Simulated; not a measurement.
**ZrO2 under changes of volume**

One of the cells (11.951 Å³/atom); the others are scaled copies at fixed shape and fractional positions:

```
Zr O
1.0
     7.66609    0.00000    0.00000
     0.00000    3.44779    0.00000
     0.00000    0.00000    5.42584
Zr O
4 8
Direct
  0.16957 0.75000 0.85605
  0.66957 0.75000 0.64395
  0.33043 0.25000 0.35605
  0.83043 0.25000 0.14395
  0.89002 0.75000 0.89155
  0.64336 0.25000 0.86905
  0.14336 0.25000 0.63095
  0.39002 0.75000 0.60845
  0.60998 0.25000 0.39155
  0.85664 0.75000 0.36905
  0.35664 0.75000 0.13095
  0.10998 0.25000 0.10845
```

Measurements of this composition are mostly on another form, of space group No. 14.

* Program: an electronic-structure code
* Functional: PBE
* Potentials or basis: built-in PAW
* Cutoff: 420 eV (not typed: the program's choice for these potentials)
* k mesh: 4 × 8 × 5
* Occupations: fermi-dirac, width 0.05 eV
* Spin: no spin polarisation

```tsv
volume (Å³/atom)	energy over the lowest point (meV/atom)	pressure (GPa)	gap on the mesh (eV)	largest force (eV/Å)
11.234	50.86	19.5	4.37	0.767
11.473	26.28	13.5	4.29	0.520
11.712	10.15	8.2	4.22	0.291
11.951	1.64	3.3	4.15	0.083
12.190	0.00	-1.1	4.07	0.124
12.429	4.55	-5.0	4.00	0.304
12.668	?	?	?	?
```

Question: What does the run at 12.668 Å³/atom give?

Answer: Energy over the lowest point 14.72 meV/atom; pressure -8.6 GPa; gap on the mesh 3.93 eV; largest force 0.473 eV/Å.

Worked out: A Birch-Murnaghan fit of order 3 (a polynomial in V^(-2/3)) to the other rows has its minimum at 12.13 Å³/atom with B0 = V·E''(V) = 216 GPa and B' = 4.2 at fixed shape and positions, which overstates the stiffness. It gives 14.69 meV/atom at 12.668 Å³/atom, against the run's 14.72, and -dE/dV = -8.5 GPa, against -8.6. A straight line through the other rows of the gap, of slope -3.65 eV per unit of ln V, extrapolates to 3.93 eV, against the run's 3.93.

Energies are extrapolated to zero smearing.

Caveats: odd divisions of the mesh miss points on the zone boundary, where band edges often lie, so the gap on the mesh can be too wide.

A mesh can miss the band edges. Spin-orbit coupling on Zr is left out.

Cost: 7 timed runs behind this (PBE single point; inputs of 12 atoms) took 5.1 to 7.6 s of wall time each (median 6.6 s), on 4 threads of Arm Neoverse V2. Launch command: `dft run input.yaml --threads 4 --pin off --max-ram 11264MiB --backend cpu --events-out ev --progress --plain --runs-dir out`. The hosts were shared, and the program was a development build.
